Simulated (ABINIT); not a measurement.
The system is TaRu.

```xyz
2
Lattice="1.6541 -2.3416 0.0000 1.6541 2.3416 0.0000 0.0000 0.0000 4.1624" Properties=species:S:1:pos:R:3 pbc="T T T"
Ta    1.6541    0.0000    2.0812
Ru    0.0000    0.0000    0.0000
```

The cell comes from a database or a generator and needn't be the stable form of this composition.

Base run:

```yaml
Program: ABINIT 10.8.3 (patched build)
Functional: AM05
Potentials_or_basis: JTH PAW PBE v2.0
Cutoff: 626 eV
k_mesh: 10 × 10 × 7
Occupations: fermi-dirac, width 0.05 eV
Spin: no spin polarisation
```

Its results: band gap on the k mesh none (metal or under the smearing width); pressure -9.9 GPa.

Question: The run is repeated on the same cell with these changes: functional from AM05 to r2SCAN. What comes out?

Answer: Band gap on the k mesh none (metal or under the smearing width); pressure -4.5 GPa.

Caveats: the PAW data sets were made with another functional, which shifts forces and pressure a little.

Wall time of the runs with 2 atoms in the input: AM05 single point, 1.8 min; r2SCAN single point, 5.7 min. They ran on one thread of Arm Neoverse V1. Launch command: `abinit run.abi > log 2>&1`. The times give a sense of scale, and aren't a controlled comparison. The hosts were shared with other jobs.
